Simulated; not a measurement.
## Sensitivity of the gradients in WS2 with iodine replacing S to the input

This input was run with an electronic-structure code:

```yaml
crystal:
  lattice:
    - [6.36, 0.0, 0.0]
    - [-3.18, 5.507921568, 0.0]
    - [0.0, 0.0, 12.5]
  atoms:
    - { symbol: W, position: [0.1675156471, 0.3339491179, 0.2465030934] }
    - { symbol: W, position: [0.1666848691, 0.8335306979, 0.2458651055] }
    - { symbol: W, position: [0.6679099833, 0.3347820075, 0.2458601881] }
    - { symbol: W, position: [0.6679049264, 0.8335101015, 0.2458626626] }
    - { symbol: W, position: [0.3368403742, 0.1640793661, 0.7584410922] }
    - { symbol: W, position: [0.336889966, 0.6730775813, 0.7584328617] }
    - { symbol: W, position: [0.8280274507, 0.1641238866, 0.7584628653] }
    - { symbol: W, position: [0.8339159189, 0.6671116201, 0.7573897558] }
    - { symbol: I, position: [0.1673724344, 0.3338539718, 0.5919391762], spin: 1.0 }
    - { symbol: S, position: [0.1671700902, 0.8337317762, 0.6320879994] }
    - { symbol: S, position: [0.6672317993, 0.3336837518, 0.6321289077] }
    - { symbol: S, position: [0.6672728189, 0.8338020945, 0.6321101747] }
    - { symbol: S, position: [0.3339281659, 0.1674983317, 0.120686738] }
    - { symbol: S, position: [0.3339304542, 0.6668099137, 0.1206832421] }
    - { symbol: S, position: [0.8346290704, 0.1675021303, 0.1207030092] }
    - { symbol: S, position: [0.8341931662, 0.6672932472, 0.1202968872] }
    - { symbol: S, position: [0.1673305165, 0.3338315077, 0.8796595151] }
    - { symbol: S, position: [0.1682067532, 0.8342522012, 0.8841549986] }
    - { symbol: S, position: [0.6667485441, 0.3327470173, 0.884112891] }
    - { symbol: S, position: [0.6667656146, 0.8342834043, 0.8841282458] }
    - { symbol: S, position: [0.3351442527, 0.1663356042, 0.3712541746] }
    - { symbol: S, position: [0.3351364565, 0.6691848396, 0.3712570959] }
    - { symbol: S, position: [0.8322507299, 0.1663208815, 0.3712448359] }
    - { symbol: S, position: [0.8341827068, 0.6672835644, 0.3722770466] }
magnetization:
  spin_polarized: true
kpoints:
  mp_grid: { grid: [4, 4, 2] }
scf:
  occupations: { method: fermi_dirac, width: 0.01 }
hamiltonian:
  xc: pbe
  pseudopotentials: { kind: paw }
  hubbard: { sites: [{ species: W, l: d, u_eff: 2.0 }], double_counting: fll }
output:
  forces: true
  stress: true
  populations: true
  efg:
    quadrupole_moments_barn: { I: -0.68822, S: -0.0694 }
    contact_densities: true
  write_density: true
  write_potential: true
  elf: true
  volumetric_format: npy
```

It converged. Of its output the block on the nuclei alone is shown, without the SCF iterations, energies, forces and stress (one atom of each set, the first 14 sets):

```
--- PAW observables at the nuclei: V_zz in 10²¹ V/m², potentials from the cell's mean, atoms counted from 1 ---
  atom   1  W  V_zz =   -17.808966   η = 0.0001   by run symmetry: allowed
            electrostatic potential = -14806.113404 V   contact ρ = 8821984.800164 e/Å³   contact ρ_s (e/Å³): all electrons -0.027879, valence -0.028052
  atom   2  W  V_zz =   -18.153171   η = 0.0274   by run symmetry: allowed
            electrostatic potential = -14806.153658 V   contact ρ = 8821984.313297 e/Å³   contact ρ_s (e/Å³): all electrons -0.015752, valence -0.015579
  atom   5  W  V_zz =   -17.275403   η = 0.9353   by run symmetry: allowed
            electrostatic potential = -14806.257282 V   contact ρ = 8821973.393882 e/Å³   contact ρ_s (e/Å³): all electrons -0.118272, valence -0.118919
  atom   8  W  V_zz =   -18.221112   η = 0.0007   by run symmetry: allowed
            electrostatic potential = -14806.109220 V   contact ρ = 8821983.893332 e/Å³   contact ρ_s (e/Å³): all electrons +0.092231, valence +0.094794
  atom   9  I  V_zz =   +25.998752   η = 0.0021   by run symmetry: allowed   C_q = -432.6475 MHz
            electrostatic potential = -8892.483768 V   contact ρ = 1603956.277670 e/Å³   contact ρ_s (e/Å³): all electrons -0.027487, valence -0.029547
  atom  10  S  V_zz =    -4.570859   η = 0.0628   by run symmetry: allowed   C_q = +7.6703 MHz
            electrostatic potential = -1638.807935 V   contact ρ = 19770.656180 e/Å³   contact ρ_s (e/Å³): all electrons +0.012981, valence +0.012961
  atom  11  S  V_zz =    -4.579984   η = 0.0619   by run symmetry: allowed   C_q = +7.6856 MHz
            electrostatic potential = -1638.807968 V   contact ρ = 19770.653559 e/Å³   contact ρ_s (e/Å³): all electrons +0.013732, valence +0.013699
  atom  13  S  V_zz =    -4.539719   η = 0.0059   by run symmetry: allowed   C_q = +7.6180 MHz
            electrostatic potential = -1638.856569 V   contact ρ = 19770.747871 e/Å³   contact ρ_s (e/Å³): all electrons +0.006434, valence +0.006416
  atom  15  S  V_zz =    -4.544551   η = 0.0060   by run symmetry: allowed   C_q = +7.6261 MHz
            electrostatic potential = -1638.856733 V   contact ρ = 19770.745761 e/Å³   contact ρ_s (e/Å³): all electrons +0.006604, valence +0.006585
  atom  16  S  V_zz =    -4.570197   η = 0.0007   by run symmetry: allowed   C_q = +7.6692 MHz
            electrostatic potential = -1638.862949 V   contact ρ = 19770.819687 e/Å³   contact ρ_s (e/Å³): all electrons -0.004253, valence -0.004257
  atom  17  S  V_zz =    -3.655636   η = 0.0020   by run symmetry: allowed   C_q = +6.1345 MHz
            electrostatic potential = -1638.923049 V   contact ρ = 19770.256460 e/Å³   contact ρ_s (e/Å³): all electrons -0.000058, valence -0.000100
  atom  18  S  V_zz =    -4.881233   η = 0.4581   by run symmetry: allowed   C_q = +8.1911 MHz
            electrostatic potential = -1638.820394 V   contact ρ = 19770.807470 e/Å³   contact ρ_s (e/Å³): all electrons -0.000761, valence -0.000653
  atom  19  S  V_zz =    -4.893822   η = 0.4560   by run symmetry: allowed   C_q = +8.2122 MHz
            electrostatic potential = -1638.820880 V   contact ρ = 19770.802662 e/Å³   contact ρ_s (e/Å³): all electrons -0.000790, valence -0.000686
  atom  21  S  V_zz =    -4.064953   η = 0.0677   by run symmetry: allowed   C_q = +6.8213 MHz
            electrostatic potential = -1638.803501 V   contact ρ = 19770.310385 e/Å³   contact ρ_s (e/Å³): all electrons +0.023303, valence +0.023015
```

(1) Can these gradients be trusted, and how do they compare with a run on standard settings?

## Answers

(1) As results of these settings, within the limits told below. Against the standard input the change is `hamiltonian.hubbard`: not typed → {sites: [{species: W, l: d, u_eff: 2.0}], double_counting: fll}. A site carries the number of its first atom; V_zz in 10²¹ V/m².

```
site  atom  V_zz standard  η standard  V_zz here  η here
  W1     1         -16.82        0.00     -17.81    0.00
  W2     2         -17.15        0.02     -18.15    0.03
  W5     5         -16.57        0.95     -17.28    0.94
  W8     8         -17.22        0.00     -18.22    0.00
   I     9           26.2        0.00       26.0    0.00
 S10    10          -4.46        0.08      -4.57    0.06
 S11    11          -4.46        0.08      -4.58    0.06
 S17    17          -3.75        0.00      -3.66    0.00
 S18    18          -4.80        0.45      -4.88    0.46
 S19    19          -4.81        0.45      -4.89    0.46
 S21    21          -4.01        0.07      -4.06    0.07
 S24    24          -4.31        0.00      -4.38    0.00
```

The largest change of V_zz is on W8, from -17.22 to -18.22. In per cent, |V_zz| changes by +4 to +6 on W, -1 on I, -3 to +3 on S (all sites that start above 2). The table leaves out 3 of the 15 sites, with |V_zz| up to 4.58; their tensors move by 0.06 at most along any direction. The statements above cover all sites. The absolute magnetisation of the cell goes from 0.0 to 0.2 μB. New warnings: filled band counts differ across k points.

On the reference run: The defect repeats with the cell of 24 atoms, so it feels its images: sites between two images don't show the values beside a lone defect, and zeros or small values of η there can come from the images' arrangement. S and W carry a gradient in the pure host already, so the values there aren't the defect's effect alone. The centre was started off its lattice site, so that it could distort. The defect cell has no gap above 0.1 eV on its mesh, so the values can hang on the smearing and the k-mesh. Without spin–orbit coupling the gradients at and beside I and W can be off by some per cent, at some sites by more. The start moments die out, and the run ends without spin.

Time and hardware: of two timed runs behind this (inputs of 24 atoms), the shorter needed 4.2 min of wall time and the longer 8.1 min, on 4 threads of Arm Neoverse V2. Launch command: `dft run input.yaml --threads 4 --pin off --max-ram 10240MiB --backend cpu --events-out ev --progress --plain --runs-dir out`. The machines were shared, and the program was a development build.
